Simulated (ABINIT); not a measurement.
The system is CaC2.

```xyz
3
Lattice="-1.9343 1.9343 3.2021 1.9343 -1.9343 3.2021 1.9343 1.9343 -3.2021" Properties=species:S:1:pos:R:3 pbc="T T T"
Ca    0.0000    0.0000    0.0000
C     0.0000    0.0000    2.5752
C     0.0000    0.0000    3.8290
```

The cell comes from a database or a generator and needn't be the stable form of this composition.

```yaml
Program: ABINIT 10.8.3 (patched build)
Task: relaxation of cell and atoms
Functional: LDA
Potentials_or_basis: PseudoDojo NC SR LDA v0.4.1 standard
Cutoff: 1116 eV
k_mesh: 8 × 8 × 8
Occupations: fermi-dirac, width 0.05 eV
Spin: no spin polarisation
```

At the start: pressure -4.2 GPa; volume 15.97 Å³/atom.

Problem. Where does the relaxation end?

Solution. Over 9 steps the energy falls by 17.8 meV/atom and the volume is 14.78 Å³/atom (-7.5 %); space group I4/mmm (No. 139, to 0.05 Å).

Step by step:
| step | energy change (eV) | largest force (eV/Å) | pressure (GPa) | volume (Å³) |
| --- | --- | --- | --- | --- |
| 1 | 0.0000 | 0.2721 | -4.21 | 47.92 |
| 2 | -0.0163 | 0.2363 | -3.54 | 47.31 |
| 3 | -0.0512 | 0.1266 | 0.22 | 44.30 |
| 4 | -0.0521 | 0.0269 | -0.08 | 44.54 |
| 5 | -0.0526 | 0.0351 | -0.24 | 44.58 |
| 6 | -0.0532 | 0.0685 | -0.05 | 44.45 |
| 7 | -0.0533 | 0.0329 | -0.09 | 44.37 |
| 8 | -0.0533 | 0.0006 | -0.01 | 44.35 |
| 9 | -0.0533 | 0.0003 | 0.00 | 44.35 |

Final structure:
```yaml
crystal:
  lattice:
    - [-1.87950, 1.87950, 3.13836]
    - [1.87950, -1.87950, 3.13836]
    - [1.87950, 1.87950, -3.13836]
  atoms:
    - { symbol: Ca, position: [0.00000, 0.00000, 0.00000] }
    - { symbol: C, position: [0.40013, 0.40013, 0.00000] }
    - { symbol: C, position: [0.59987, 0.59987, 0.00000] }
```

Time and hardware: a run of the LDA cell relaxation behind this (3 atoms in its input) took 5.1 min (wall time) on 4 MPI ranks of Arm Neoverse V1. Command: `mpirun --bind-to none -np 4 abinit run.abi > log 2>&1`. The host was shared with other jobs, which can slow a run.
